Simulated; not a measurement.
All numbers below come from DFT PBE, scalar-relativistic, plane waves, PAW. Settings: cutoff 420 eV, Γ-centred meshes spaced at most about 0.3 Å⁻¹ (2π included), Gaussian smearing. No spin polarisation.

All energies are static (0 K, no zero-point motion).

Two forms of Bi₂Se₃ were relaxed alike.

A.

Space group P-3m1 (No. 164). a = 4.185 Å, b = 4.185 Å, c = 10.686 Å, α = 90.00°, β = 90.00°, γ = 120.00°
| atom | site | symmetry | x | y | z |
| --- | --- | --- | --- | --- | --- |
| Bi | 2d | 3m. | 0.6667 | 0.3333 | 0.8175 |
| Se | 2d | 3m. | 0.6667 | 0.3333 | 0.3291 |
| Se | 1a | -3m. | 0.0000 | 0.0000 | 0.0000 |

B.

Space group R-3m:H (No. 166). a = 4.189 Å, b = 4.189 Å, c = 31.514 Å, α = 90.00°, β = 90.00°, γ = 120.00°
```json
{"atom": "Bi", "site": "6c", "symmetry": "3m", "x": "0.3333", "y": "0.6667", "z": "0.0619"}
{"atom": "Se", "site": "3a", "symmetry": "-3m", "x": "0.0000", "y": "0.0000", "z": "0.0000"}
{"atom": "Se", "site": "6c", "symmetry": "3m", "x": "0.0000", "y": "0.0000", "z": "0.2218"}
```

Question: Which would you expect to be lower, and how large is the difference?

Answer: They are level within the accuracy (1 meV/atom apart, with B the lower in these runs). A has space group P-3m1 (No. 164), 32.4 Å³/atom and a gap of 0.78 eV on its mesh; B has the tetradymite type, space group R-3m (No. 166), 31.9 Å³/atom and a gap of 0.70 eV. In A, around Bi lie 3 Se at 2.88 Å and 3 Se at 3.11 Å; around Se on a site of symmetry 3m lie 3 Bi at 2.88 Å; Se on a site of symmetry -3m has 6 Bi at 3.11 Å. In B, around Bi lie 3 Se at 2.88 Å and 3 Se at 3.11 Å; around Se on a site of symmetry -3m lie 6 Bi at 3.11 Å; Se on a site of symmetry 3m has 3 Bi at 2.88 Å. Origin: A, invented; B, reached from a cell as deposited in COD, among other starts.

Weakly bound directions are ill-defined at this level, which has no dispersion term (P-3m1, R-3m), and this can change margins and order among such cells. Spin–orbit coupling, which can matter for Bi, is left out. Kohn–Sham gaps at this level usually fall short of measured ones. The missing spin–orbit coupling can work the other way here. Cells relaxed within their symmetry can be saddle points.
